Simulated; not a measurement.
## How much do the gradients of KPH₂O₄ depend on the method?

Cell: a computed structure from the Materials Project (it need not be an observed phase), atoms as given.

Space group Fdd2 (No. 43); a = 10.4796, b = 10.5057, c = 6.8829 Å.

```
site  Wyckoff  site symmetry       x       y       z
   K       8a            ..2  0.5000  0.5000  0.7517
   H      16b              1  0.5642  0.7859  0.6204
   P       8a            ..2  0.5000  0.5000  0.2345
  O9      16b              1  0.2840  0.6334  0.8677
 O13      16b              1  0.3651  0.2838  0.6222
```

One atom of each set is listed; the run and its k-mesh use a cell of 16 atoms with edges of 6.28, 6.27, 7.42 Å.

First run. Computed with an electronic-structure code: DFT, PBE, plane waves and PAW, scalar-relativistic, 420 eV cutoff, Γ-centred 4×4×4 k-points, Fermi–Dirac smearing 0.02 eV.

| site | V_zz (10²¹ V/m²) | η |
| --- | --- | --- |
| K | -1.11 | 0.65 |
| H | 1.80 | 0.12 |
| P | -3.62 | 0.52 |
| O9 | 7.84 | 0.33 |
| O13 | 10.27 | 0.77 |

Second run. The same atoms and settings, except that the functional is r2SCAN and the cutoff is 500 eV.

(1) What does the second run give?

Answers

(1) 

```
site   V_zz     η  change of V_zz
   K  -1.08  0.69           +0.03
   H   1.68  0.13           -0.12
   P  -3.77  0.52           -0.15
  O9   7.98  0.32           +0.14
 O13  10.45  0.77           +0.18
```

The largest change of V_zz is on O13, from 10.27 to 10.45. In per cent, |V_zz| changes by -3 on K, -7 on H, +4 on P, +2 on O (all sites that start above 0.5).

For the first run: At this cell the PBE pressure is 6 GPa, so with PBE the cell would grow if it were relaxed. The entry's cell may itself be off. The largest force is 1.0 eV/Å, so the atoms aren't at the calculated equilibrium and relaxing them would move these values.
For the second run: The largest force is 0.3 eV/Å, so the atoms aren't at the calculated equilibrium and relaxing them would move these values.

Run times: of two timed runs behind this (inputs of 16 atoms), the shorter took 27 s of wall time and the longer 73 s, on one thread of Intel Xeon Platinum 8259CL (Skylake/Cascade Lake). Launch command: `dft run input.yaml --threads 1 --pin off --max-ram 2560MiB --backend cpu --events-out ev --progress --plain --runs-dir out`. The hosts were shared with other jobs. The program was a development build.
